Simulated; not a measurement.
## SiS2, one structure, two calculations

Cell: a computed structure from the Materials Project (it need not be an observed phase), taken as it stands.

```cif
data_SiS2
_symmetry_space_group_name_H-M 'P2_1/c'
_symmetry_Int_Tables_number 14
_cell_length_a 6.4240
_cell_length_b 7.9469
_cell_length_c 5.8796
_cell_angle_alpha 90.000
_cell_angle_beta 104.074
_cell_angle_gamma 90.000
loop_
_atom_site_label
_atom_site_type_symbol
_atom_site_symmetry_multiplicity
_atom_site_Wyckoff_symbol
_atom_site_fract_x
_atom_site_fract_y
_atom_site_fract_z
Si Si 4 e 0.1166 0.3645 0.6126
S5 S 4 e 0.2214 0.6032 0.5144
S9 S 4 e 0.2423 0.1464 0.4842
```

One atom of each set is listed.

First run. The numbers come from a DFT calculation (PBE, plane waves and PAW, scalar-relativistic, 420 eV cutoff, Γ-centred 5×4×5 k-points, Fermi–Dirac smearing 0.02 eV).

```tsv
site	V_zz (10²¹ V/m²)	η
Si	0.70	0.64
S5	-12.97	0.66
S9	-13.77	0.76
```

Second run. The same atoms and settings, except that the functional is r2SCAN and the cutoff is 500 eV.

Problem. What does the second run give?

Solution. 

```
site    V_zz     η  change of V_zz
  Si    0.73  0.65           +0.03
  S5  -12.86  0.66           +0.11
  S9  -13.57  0.77           +0.20
```

The largest change of V_zz is on S9, from -13.77 to -13.57. In per cent, |V_zz| changes by +4 on Si, -1 on S (all sites that start above 0.5).

For the first run: The largest force is 0.3 eV/Å, so the atoms aren't at the calculated equilibrium and relaxing them would move these values.

Run times: of two timed runs behind this (inputs of 12 atoms), the shorter took 19 s of wall time and the longer 40 s, on one thread of Intel Xeon 6975P-C (Granite Rapids). Launch command: `dft run input.yaml --threads 1 --pin off --max-ram 2560MiB --backend cpu --events-out ev --progress --plain --runs-dir out`. The hosts were shared with other jobs. The program was a development build.
